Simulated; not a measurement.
Write the native input for the program that does the following.

```
Task                                : band structure
Functional                          : PBEsol
Potentials or basis                 : built-in PAW
Cutoff                              : 420 eV (not typed: the program's choice for these potentials)
k mesh                              : 8 × 7 × 4
Occupations                         : fermi-dirac, width 0.05 eV
Spin                                : spin-orbit coupling, no magnetisation
Path                                : [["X", "G", "Y"], ["L", "G", "Z"], ["N", "G", "M"], ["R", "G"]]
Points for each segment of the path : 10
```

Crystal: Ta2O5.

```xyz
7
Lattice="3.4008 0.0000 0.0000 -0.0081 3.8602 0.0000 -0.6999 -0.1083 8.1817" Properties=species:S:1:pos:R:3 pbc="T T T"
Ta    1.3540    3.7874    4.4039
Ta    2.3994   -0.0731    8.0193
O     1.4317   -0.0825    6.3326
O     3.0336    3.7603    3.5191
O     1.5357    0.0221    0.8299
O     1.2914    1.8456    4.4828
O     2.6993    1.8519    7.8392
```

The cell comes from a database or a generator and needn't be the stable form of this composition.

These files were run (other wordings do the same):

input.yaml

```yaml
crystal:
  lattice:
    - [3.4007806779, 0.0, 0.0]
    - [-0.0080609508, 3.8602487442, 0.0]
    - [-0.6998625593, -0.108290223, 8.1817118196]
  atoms:
    - { symbol: Ta, position: [0.511287, 0.996231, 0.538261] }
    - { symbol: Ta, position: [0.907262, 0.008562, 0.980151] }
    - { symbol: O, position: [0.580289, 0.000344, 0.773994] }
    - { symbol: O, position: [0.982889, 0.986187, 0.430121] }
    - { symbol: O, position: [0.472474, 0.00858, 0.101431] }
    - { symbol: O, position: [0.493677, 0.493482, 0.54791] }
    - { symbol: O, position: [0.992122, 0.506614, 0.958132] }
hamiltonian:
  xc: pbesol
  pseudopotentials: { kind: paw_fr }
magnetization:
  noncollinear: true
  spin_orbit: true
kpoints:
  mp_grid: { grid: [8, 7, 4] }
  band_path:
    path:
      - [[0.5, 0.0, 0.0], [0.0, 0.0, 0.0], [0.0, -0.5, 0.0]]
      - [[0.5, -0.5, 0.0], [0.0, 0.0, 0.0], [0.0, 0.5, -0.5]]
      - [[0.5, 0.5, -0.5], [0.0, 0.0, 0.0], [0.0, 0.0, -0.5]]
      - [[0.5, 0.0, -0.5], [0.0, 0.0, 0.0]]
    npoints: 10
scf:
  occupations: { method: fermi_dirac, width: 0.05 }
  n_extra_bands: 17
output:
  forces: true
  stress: true
  eigenvalues: true
  fatbands: true
  write_density: true
  write_potential: true
  elf: true
  volumetric_format: npy
```

Potentials or basis: built-in PAW.

Launch:

```sh
$ dft run input.yaml --threads 4 --pin off --max-ram 11264MiB --backend cpu --events-out ev --progress --plain --runs-dir out
```

It gave:

```json
{"Pressure": "-5.6 GPa", "Largest force": "0.451 eV/Å", "Band gap on the k mesh": "2.49 eV, indirect (least direct gap 2.85 eV)", "Band gap along the path": "2.47 eV, indirect (least direct gap 2.83 eV)"}
```

Caveat: the pressure holds a Pulay correction of +0.6 GPa for the finite cutoff; the PAW data sets come from PBE, with cores solved anew for the run's functional, which leaves a small shift of forces and pressure.

It took 2.3 min on 4 threads of Arm Neoverse V2, on a shared host, peak memory 1.8 GiB.
